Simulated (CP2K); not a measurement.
# TiRh (P4/mmm) in CP2K: reference runs, part 3 of 3

CP2K 2026.2. The steps go on from the part before.

### Step 6. Single point, PBE, 15.25 Å³/atom (volume scaled by 1.02)

tirh_eos.inp reads:

```
&GLOBAL
  PROJECT tirh_eos
  RUN_TYPE ENERGY_FORCE
  PRINT_LEVEL LOW
&END GLOBAL
&FORCE_EVAL
  METHOD QS
  STRESS_TENSOR ANALYTICAL
  &DFT
    BASIS_SET_FILE_NAME BASIS_MOLOPT_UZH
    POTENTIAL_FILE_NAME POTENTIAL_UZH
    WFN_RESTART_FILE_NAME previous-RESTART.kp
    &MGRID
      CUTOFF 450
      REL_CUTOFF 60
      NGRIDS 4
    &END MGRID
    &QS
      METHOD GPW
      EPS_DEFAULT 1.0E-10
    &END QS
    &KPOINTS
      SCHEME MONKHORST-PACK 9 9 8
      GAMMA_CENTERED T
      SYMMETRY T
      SYMMETRY_BACKEND SPGLIB
    &END KPOINTS
    &SCF
      SCF_GUESS RESTART
      EPS_SCF 1.0E-6
      MAX_SCF 100
      ADDED_MOS 16
      CHOLESKY OFF
      EPS_EIGVAL 1.0E-7
      &DIAGONALIZATION ON
        ALGORITHM STANDARD
      &END DIAGONALIZATION
      &MIXING ON
        METHOD BROYDEN_MIXING
        ALPHA 0.4
        BETA 1.5
        NBUFFER 8
      &END MIXING
      &SMEAR ON
        METHOD FERMI_DIRAC
        ELECTRONIC_TEMPERATURE [K] 580.226
      &END SMEAR
    &END SCF
    &XC
      &XC_FUNCTIONAL
        &GGA_X_PBE
        &END GGA_X_PBE
        &GGA_C_PBE
        &END GGA_C_PBE
      &END XC_FUNCTIONAL
    &END XC
    &PRINT
      &KPOINTS ON
      &END KPOINTS
      &MULLIKEN ON
      &END MULLIKEN
      &MO ON
        ENERGIES T
        OCCUPATION_NUMBERS T
        &EACH
          QS_SCF 0
        &END EACH
        ADD_LAST NUMERIC
      &END MO
    &END PRINT
  &END DFT
  &SUBSYS
    &CELL
      A 3.0077886562 0.0000000000 0.0000000000
      B 0.0000000000 3.0077886562 0.0000000000
      C 0.0000000000 0.0000000000 3.3721860770
      PERIODIC XYZ
    &END CELL
    &COORD
      SCALED
      Rh  0.0000000000 0.0000000000 0.0000000000
      Ti  0.5000000000 0.5000000000 0.5000000000
    &END COORD
    &KIND Rh
      BASIS_SET TZVP-MOLOPT-PBE-GTH-q17
      POTENTIAL GTH-PBE-q17
    &END KIND
    &KIND Ti
      BASIS_SET TZVP-MOLOPT-PBE-GTH-q12
      POTENTIAL GTH-PBE-q12
    &END KIND
    &PRINT
      &ATOMIC_COORDINATES ON
      &END ATOMIC_COORDINATES
      &CELL ON
      &END CELL
      &SYMMETRY ON
      &END SYMMETRY
    &END PRINT
  &END SUBSYS
  &PRINT
    &FORCES ON
    &END FORCES
    &STRESS_TENSOR ON
    &END STRESS_TENSOR
  &END PRINT
&END FORCE_EVAL
```

Potentials or basis: POTENTIAL_UZH Rh GTH-PBE-q17, Ti GTH-PBE-q12; TZVP-MOLOPT-PBE-GTH basis.

Command:

```console
$ OMP_NUM_THREADS=1 cp2k.psmp -i tirh_eos.inp -o tirh_eos.out
```

Run time: 3.8 min. Hardware: 1 thread of Arm Neoverse N1, shared host; peak memory 0.37 GiB.

Results (log left out):

| Item | Value |
| --- | --- |
| Free energy | -4562.4183 eV |
| Pressure | -2.4 GPa |
| Band gap on the k mesh | none (metal or under the smearing width) |
| Mulliken charges | Rh -0.47; Ti +0.47 e |

Caveat: Mulliken charges move with the basis; the basis of atomic orbitals isn't converged, which shifts pressures, moduli and gaps.

### Step 7. Single point, PBE, 14.36 Å³/atom (volume scaled by 0.96)

tirh_eos.inp: that of step 6 with these lines changed.

```diff
@@ -73,5 +73,5 @@
     &CELL
-      A 3.0077886562 0.0000000000 0.0000000000
-      B 0.0000000000 3.0077886562 0.0000000000
-      C 0.0000000000 0.0000000000 3.3721860770
+      A 2.9476166712 0.0000000000 0.0000000000
+      B 0.0000000000 2.9476166712 0.0000000000
+      C 0.0000000000 0.0000000000 3.3047241796
       PERIODIC XYZ
```

Command:

```console
$ OMP_NUM_THREADS=1 cp2k.psmp -i tirh_eos.inp -o tirh_eos.out
```

It took 3.8 min on 1 thread of Arm Neoverse N1, shared host; peak memory 0.38 GiB.

Results (log left out):

```
Free energy            : -4562.3795 eV
Pressure               : 10.1 GPa
Band gap on the k mesh : none (metal or under the smearing width)
Mulliken charges       : Rh -0.51; Ti +0.51 e
```

Caveat: Mulliken charges move with the basis; the basis of atomic orbitals isn't converged, which shifts pressures, moduli and gaps.

### Step 8. Single point, PBE, 15.55 Å³/atom (volume scaled by 1.04)

tirh_eos.inp: that of step 7 with these lines changed.

```diff
@@ -73,5 +73,5 @@
     &CELL
-      A 2.9476166712 0.0000000000 0.0000000000
-      B 0.0000000000 2.9476166712 0.0000000000
-      C 0.0000000000 0.0000000000 3.3047241796
+      A 3.0273202986 0.0000000000 0.0000000000
+      B 0.0000000000 3.0273202986 0.0000000000
+      C 0.0000000000 0.0000000000 3.3940840028
       PERIODIC XYZ
```

Command:

```console
$ OMP_NUM_THREADS=1 cp2k.psmp -i tirh_eos.inp -o tirh_eos.out
```

Run time: 3.8 min. Hardware: 1 thread of Arm Neoverse N1, shared host; peak memory 0.37 GiB.

The run converged. Its results:

| Property | Result |
| --- | --- |
| Free energy | -4562.4029 eV |
| Pressure | -5.8 GPa |
| Band gap on the k mesh | none (metal or under the smearing width) |
| Mulliken charges | Rh -0.46; Ti +0.46 e |

Caveat: Mulliken charges move with the basis; the basis of atomic orbitals isn't converged, which shifts pressures, moduli and gaps.

### Step 9. Single point, PBE, 14.06 Å³/atom (volume scaled by 0.94)

tirh_eos.inp: that of step 8 with these lines changed.

```diff
@@ -73,5 +73,5 @@
     &CELL
-      A 3.0273202986 0.0000000000 0.0000000000
-      B 0.0000000000 3.0273202986 0.0000000000
-      C 0.0000000000 0.0000000000 3.3940840028
+      A 2.9270032928 0.0000000000 0.0000000000
+      B 0.0000000000 2.9270032928 0.0000000000
+      C 0.0000000000 0.0000000000 3.2816134642
       PERIODIC XYZ
```

Potentials or basis: POTENTIAL_UZH Rh GTH-PBE-q17, Ti GTH-PBE-q12; TZVP-MOLOPT-PBE-GTH basis.

Command:

```console
$ OMP_NUM_THREADS=1 cp2k.psmp -i tirh_eos.inp -o tirh_eos.out
```

Wall time 4.1 min (1 thread of Arm Neoverse N1, shared host); peak memory 0.39 GiB.

The run converged. Its results:

* Free energy: -4562.3324 eV
* Pressure: 15.2 GPa
* Band gap on the k mesh: none (metal or under the smearing width)
* Mulliken charges: Rh -0.52; Ti +0.52 e

Caveat: Mulliken charges move with the basis; the basis of atomic orbitals isn't converged, which shifts pressures, moduli and gaps.

### Step 10. Single point, PBE, 15.85 Å³/atom (volume scaled by 1.06)

tirh_eos.inp: that of step 9 with these lines changed.

```diff
@@ -73,5 +73,5 @@
     &CELL
-      A 2.9270032928 0.0000000000 0.0000000000
-      B 0.0000000000 2.9270032928 0.0000000000
-      C 0.0000000000 0.0000000000 3.2816134642
+      A 3.0466031134 0.0000000000 0.0000000000
+      B 0.0000000000 3.0466031134 0.0000000000
+      C 0.0000000000 0.0000000000 3.4157029551
       PERIODIC XYZ
```

Command:

```console
$ OMP_NUM_THREADS=1 cp2k.psmp -i tirh_eos.inp -o tirh_eos.out
```

Run time: 3.7 min. Hardware: 1 thread of Arm Neoverse N1, shared host; peak memory 0.36 GiB.

It converged, with:

```
Free energy            : -4562.3756 eV
Pressure               : -8.8 GPa
Band gap on the k mesh : none (metal or under the smearing width)
Mulliken charges       : Rh -0.45; Ti +0.45 e
```

Caveat: Mulliken charges move with the basis; the basis of atomic orbitals isn't converged, which shifts pressures, moduli and gaps.

### Step 11. Equation of state, PBE

Potentials or basis: POTENTIAL_UZH Rh GTH-PBE-q17, Ti GTH-PBE-q12; TZVP-MOLOPT-PBE-GTH basis.

This step only gathers the single runs of the series.

Results:

| Item | Value |
| --- | --- |
| Equilibrium volume | 15.05 Å³/atom |
| Bulk modulus at fixed shape and positions | 191 GPa |
| Pressure derivative of the bulk modulus | 4.5 |

Energy against volume, from the lowest point:
| volume (Å³/atom) | energy (meV/atom) |
| --- | --- |
| 14.057 | 44.09 |
| 14.356 | 20.58 |
| 14.656 | 6.20 |
| 14.955 | 0.00 |
| 15.254 | 1.14 |
| 15.553 | 8.87 |
| 15.852 | 22.51 |

Caveat: the cell was scaled at fixed shape and fractional positions, which overstates the stiffness of a crystal with free parameters, most of all of layers and chains; the basis of atomic orbitals isn't converged, which shifts pressures, moduli and gaps.

### Step 12. Summary

```csv
task,cell,NGRIDS,gap on the mesh (eV),pressure (GPa)
single point,as given,4,none,1.3
single point,"atoms moved at random, drawn with an rms of 0.05 Å",5,none,1.3
equation of state,as given,4,-,-
```

Alike in all rows: level PBE; potentials or basis POTENTIAL_UZH Rh GTH-PBE-q17, Ti GTH-PBE-q12; TZVP-MOLOPT-PBE-GTH basis; no spin polarisation; k mesh 9 × 9 × 8; smearing fermi-dirac 0.05 eV.

Caveats: the basis of atomic orbitals isn't converged, which shifts pressures, moduli and gaps; the cell was scaled at fixed shape and fractional positions, which overstates the stiffness of a crystal with free parameters, most of all of layers and chains (some runs).

Absolute energies hang on the potentials; compare differences alone.
